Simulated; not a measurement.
Runs of the program on Al2O3. Symmetry: P-6m2, No. 187, hexagonal system. The conventional cell has a = 2.884 Å, b = 2.884 Å, c = 9.337 Å, α = 90.00°, β = 90.00°, γ = 120.00°. Al (site symmetry 3m) has 3 O at 1.80 Å as nearest neighbours. Around O (site symmetry 3m) lie 3 Al at 1.80 Å. O (site symmetry -6m2) has 6 Al at 2.18 Å as nearest neighbours. Measurements of this composition are mostly on another form, of space group No. 167.

```tsv
task	level	cell	points for each segment of the path	gap on the mesh (eV)	pressure (GPa)	relaxed volume (Å³/atom)
relaxation of cell and atoms	PBE+D4	relaxed	-	4.58	0.0	10.36
band structure	PBE	as given	14	4.80	(a)	-
relaxation of cell and atoms	PBE+D3(BJ)	relaxed	-	4.58	0.0	(b)
relaxation of cell and atoms	PBE	relaxed	-	4.79	0.0	13.40
```

Alike in all rows: potentials or basis built-in PAW; no spin polarisation; k mesh 8 × 8 × 3; cutoff (eV) 420; smearing fermi-dirac 0.05 eV.

Problem. Estimate the missing entries.

Solution. (a) 0.1; (b) 10.39.

Caveats: odd divisions of the mesh miss points on the zone boundary, where band edges often lie, so the gap on the mesh can be too wide (some runs); the plane-wave basis is chosen anew once the cell has moved, so the energies of steps on either side of that aren't comparable (some runs); the volume moved by over 15 % (some runs).

A k mesh can miss the band edges.

Wall times with 5 atoms in the input: PBE band structure, 6.4 s; PBE cell relaxation, 6.8 s; PBE+D4 cell relaxation, 26 s; PBE+D3(BJ) cell relaxation, 29 s. They ran on 2 threads of Arm Neoverse V2. The times give a sense of scale, and aren't a controlled comparison. The hosts were shared, and the program was a development build.
